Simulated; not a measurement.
The system is YSb.

```
Sb Y
1.0
     0.00000    3.09500    3.09500
     3.09500    0.00000    3.09500
     3.09500    3.09500    0.00000
Sb Y
1 1
Direct
  0.00000 0.00000 0.00000
  0.50000 0.50000 0.50000
```

| Property | Result |
| --- | --- |
| Program | unnamed code |
| Task | relaxation of cell and atoms |
| Functional | PBEsol0 |
| Potentials or basis | built-in PAW |
| Cutoff | 420 eV (not typed: the program's choice for these potentials) |
| k mesh | 4 × 4 × 4 |
| Occupations | fermi-dirac, width 0.05 eV |
| Spin | no spin polarisation |

At the start: volume 29.65 Å³/atom.

Where does the relaxation end?

It ends after 5 steps and the volume is 28.78 Å³/atom (-2.9 %); space group Fm-3m (No. 225, to 0.05 Å).

Step by step:
```
step  energy change (eV)  largest force (eV/Å)  volume (Å³)
   1              0.0000                0.0000        59.29
   2             -0.0020                0.0000        56.04
   3             -0.0110                0.0000        57.63
   4             -0.0111                0.0000        57.57
   5             -0.0108                0.0000        57.57
```

Final structure:
```
Sb Y
1.0
     0.00000    3.06465    3.06465
     3.06465    0.00000    3.06465
     3.06465    3.06465    0.00000
Sb Y
1 1
Cartesian
  0.0000 0.0000 0.0000
  3.0647 3.0647 3.0647
```

Caveat: the k mesh is coarse (spacing up to 0.44 Å⁻¹), so the values aren't converged, least of all with exact exchange; the plane-wave basis is chosen anew once the cell has moved, so the energies of steps on either side of that aren't comparable; the PAW data sets come from PBE, with cores solved anew for the run's functional, which leaves a small shift of forces and pressure.

Timing: a run of the PBEsol0 cell relaxation behind this (2 atoms in its input) took 49 s on 2 threads of Arm Neoverse V1, with a peak memory of 0.83 GiB. The command was `dft run input.yaml --threads 2 --pin off --max-ram 5632MiB --backend cpu --events-out ev --progress --plain --runs-dir out`. The host was shared, so the time is rough. The program was a development build.
